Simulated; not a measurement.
# Barrier of one jump, C in ZrB2

Theory: DFT PBE, scalar-relativistic, plane waves, PAW. Run with 420 eV cutoff, 4×4×3 k-mesh, Gaussian smearing of 0.10 eV, no spin polarisation.

Host crystal, relaxed:

```yaml
crystal:
  lattice:
    - [3.17098, 0.00000, 0.00000]
    - [-1.58549, 2.74615, 0.00000]
    - [0.00000, 0.00000, 3.54223]
  atoms:
    - { symbol: Zr, position: [0.00000, 0.00000, 0.00000] }
    - { symbol: B, position: [0.33333, 0.66667, 0.50000] }
    - { symbol: B, position: [0.66667, 0.33333, 0.50000] }
```

In a supercell of 24 host sites, interstitial C hops to an equivalent place, moving 1.59 Å between the relaxed ends. Climbing-image nudged elastic band at fixed cell with images 0 (start) to 6 (end), the path measured over all atoms, converged to 0.05 eV/Å; the order of the saddle wasn't checked, and the small cell leaves errors of about a tenth of an eV.

Supercell rows in host cell vectors: 2 0 0; -2 -2 0; 0 0 -2. C was set at (0.000, 0.000, 0.500) of the host cell.

At the relaxed start C has 2 B at 1.37 Å.

Problem. How high is the barrier, and where does the atom pass?

Solution. 1.09 eV at image 3, where C has 1 B at 1.37 Å, 1 B at 1.63 Å, 1 B at 1.64 Å, 1 Zr at 2.24 Å, 1 Zr at 2.26 Å, 2 B at 2.64 Å.

Cost: 1 run of about 75 core-minutes, on Arm Neoverse V2 (shared hosts).